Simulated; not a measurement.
# ZnCdS2: the cost of one run

Computed with an electronic-structure code (DFT PBE, scalar-relativistic, plane waves, PAW, unless a step's input says otherwise).

**1. Starting point**

The structure is trigonal, space group P3m1 (No. 156). Conventional cell: a = 4.011 Å, b = 4.011 Å, c = 6.631 Å, α = 90.00°, β = 90.00°, γ = 120.00°. Zn (site symmetry 3m) has 4 S at 2.35 to 2.42 Å as nearest neighbours. Cd (site symmetry 3m) has 4 S at 2.52 to 2.56 Å as nearest neighbours. Around S (site symmetry 3m) lie 3 Zn at 2.42 Å and 1 Cd at 2.56 Å. S (site symmetry 3m) is surrounded by 1 Zn at 2.35 Å and 3 Cd at 2.52 Å.

Coordinates:

```cif
data_structure
_symmetry_space_group_name_H-M 'P3m1'
_symmetry_Int_Tables_number 156
_cell_length_a 4.0108
_cell_length_b 4.0108
_cell_length_c 6.6306
_cell_angle_alpha 90.000
_cell_angle_beta 90.000
_cell_angle_gamma 120.000
_cell_volume 92.37
loop_
_atom_site_label
_atom_site_type_symbol
_atom_site_symmetry_multiplicity
_atom_site_Wyckoff_symbol
_atom_site_fract_x
_atom_site_fract_y
_atom_site_fract_z
_atom_site_occupancy
Zn1 Zn 1 a 0.00000 0.00000 0.99976 1
Cd1 Cd 1 b 0.33333 0.66667 0.50562 1
S1 S 1 b 0.33333 0.66667 0.89201 1
S2 S 1 a 0.00000 0.00000 0.35460 1
```

The structure comes from the Materials Project (structure only).

**2. A first look at the start**

input.yaml

```yaml
crystal:
  lattice:
    - [4.0108016349, 0.0, 0.0]
    - [-2.0054008175, 3.4734561054, 0.0]
    - [0.0, 0.0, 6.630601]
  atoms:
    - { symbol: Zn, position: [0.0, 0.0, 0.999764] }
    - { symbol: Cd, position: [0.33333333, 0.66666667, 0.505625] }
    - { symbol: S, position: [0.33333333, 0.66666667, 0.892013] }
    - { symbol: S, position: [0.0, 0.0, 0.354598] }
basis:
  ecutwfc: 420
kpoints:
  mp_grid: { grid: [6, 6, 4] }
hamiltonian:
  xc: pbe
scf:
  occupations: { method: gaussian, width: 0.1 }
output:
  forces: true
  stress: true
  eigenvalues: true
```

The run is started by

```bash
> dft run input.yaml --threads 4 --pin off --max-ram 5120MiB --backend cpu --events-out ev --progress --plain --runs-dir out
```

Q: Estimate wall time and peak memory on 4 threads of Arm Neoverse N1, shared host.

About 2.5 s, with a peak of 0.37 GiB.
